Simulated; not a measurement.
# Rb3ZnH5 — 85Rb NMR of the central transition

Cell: a computed structure from the Materials Project (it need not be an observed phase), atoms as given.

```cif
data_Rb3ZnH5
_symmetry_space_group_name_H-M 'I4/mcm'
_symmetry_Int_Tables_number 140
_cell_length_a 7.8448
_cell_length_b 7.8448
_cell_length_c 11.6103
_cell_angle_alpha 90.000
_cell_angle_beta 90.000
_cell_angle_gamma 90.000
loop_
_atom_site_label
_atom_site_type_symbol
_atom_site_symmetry_multiplicity
_atom_site_Wyckoff_symbol
_atom_site_fract_x
_atom_site_fract_y
_atom_site_fract_z
Rb1 Rb 8 h 0.6798 0.1798 0.0000
Rb5 Rb 4 a 0.0000 0.0000 0.2500
Zn Zn 4 b 0.5000 0.0000 0.2500
H9 H 16 l 0.6200 0.1200 0.3341
H17 H 4 c 0.0000 0.0000 0.5000
```

One atom of each set is listed; the run and its k-mesh use a cell of 18 atoms with edges of 8.03, 8.03, 8.03 Å.

Level of theory: DFT, r2SCAN, plane waves and PAW, scalar-relativistic, 500 eV cutoff, Γ-centred 5×5×5 k-points, Fermi–Dirac smearing 0.02 eV.

85Rb has I = 5/2 and Q = 276.0 mb (Pyykkö 2018); at 21.1 T its Larmor frequency is ν₀ = 87.0 MHz. Only the quadrupole interaction is simulated: positions count from each site's isotropic chemical shift, and shift anisotropy, dipolar and J coupling are left out.

Problem. Give C_Q, η, the quadrupolar product P_Q = |C_Q|(1 + η²/3)^½, the second-order isotropic shift and the breadth of the pattern (static powder) for each Rb site.

Solution. 

```
site          first shell  C_Q (MHz)     η  P_Q (MHz)  δ_QIS (ppm)  breadth (kHz)
 Rb1   8 H at 2.88–3.08 Å      -21.4  0.06       21.4         -363            173
 Rb5  10 H at 2.90–3.28 Å      -23.2  0.00       23.2         -426            193
```

δ_QIS = −(ν_Q²/30ν₀²)[I(I+1) − 3/4](1 + η²/3) × 10⁶ ppm with ν_Q = 3|C_Q|/[2I(2I−1)]; it falls as 1/B₀² in ppm, and the breadth as 1/B₀ in kHz.

An axis of threefold or higher order runs through Rb5, so V_zz lies along it and η is zero.

Without spin–orbit coupling (the program notes it for Rb) the gradients can shift by some per cent, and by up to a factor of two, as the program warns.

Time and hardware: the run behind this (18 atoms in its input) took 78 s (wall time) on one thread of Arm Neoverse V1. The command was `dft run input.yaml --threads 1 --pin off --max-ram 2560MiB --backend cpu --events-out ev --progress --plain --runs-dir out`. The host was shared, so the time is rough. The program was a development build.
